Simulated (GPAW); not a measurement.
Runs of GPAW 26.7.0 on PdPt. It takes space group R-3m (No. 166, trigonal). The conventional cell has a = 2.767 Å, b = 2.767 Å, c = 13.681 Å, α = 90.00°, β = 90.00°, γ = 120.00°. Around Pt (site symmetry -3m) lie 6 Pt at 2.77 Å and 6 Pd at 2.78 Å. Pd (site symmetry -3m) is surrounded by 6 Pd at 2.77 Å and 6 Pt at 2.78 Å. The cell comes from a database or a generator and needn't be the stable form of this composition.

| task | level | potentials or basis | k mesh | cutoff (eV) | band path | band points | eta | response ecut | scissors | mesh quality | gap on the mesh (eV) | pressure (GPa) |
| --- | --- | --- | --- | --- | --- | --- | --- | --- | --- | --- | --- | --- |
| band structure | PBEsol | PAW data sets generated in the run's folder for this functional, pw | 7 × 7 × 7 | 600 | GLB1,BZGX,QFP1Z,LP | 80 | - | - | - | coarse | - | -5.4 |
| optical spectrum | LDA | the program's PAW data sets (release 1.2.1) made for this functional, pw | 9 × 9 × 9 | 400 | - | - | 0.1 eV | 50 eV | 0 eV | not flagged | none | - |
| single point | PBEsol | PAW data sets generated in the run's folder for this functional, pw | 11 × 11 × 11 | 600 | - | - | - | - | - | not flagged | none | (a) |
| band structure | LDA | the program's PAW data sets (release 1.2.1) made for this functional, pw | 7 × 7 × 7 | 600 | GLB1,BZGX,QFP1Z,LP | 80 | - | - | - | coarse | - | -11.3 |

Alike in all rows: no spin polarisation; cell as given; smearing fermi-dirac 0.05 eV.

Question: Estimate the missing entries.

Answer: (a) -5.5.

Caveats: some runs use coarse meshes; the intraband term hangs on this k mesh (some runs); the long-wavelength limit can be off by several per cent where d states take part (some runs).

A k mesh can miss the band edges, and the runs leave out spin-orbit coupling on Pd, Pt.

A gap of «none» marks a metal or a gap under the smearing width.

Not every run made on this cell is shown here.

Cost: 4 timed runs behind this (inputs of 2 atoms) took 2.2 to 8.6 min of wall time each, on one thread of Arm Neoverse V1 or Arm Neoverse V2. Of these: LDA band structure, 2.2 min; PBEsol band structure, 2.4 min; PBEsol single point, 3.8 min. Each time covers all that its run computed. The hosts were shared, so the times are rough.
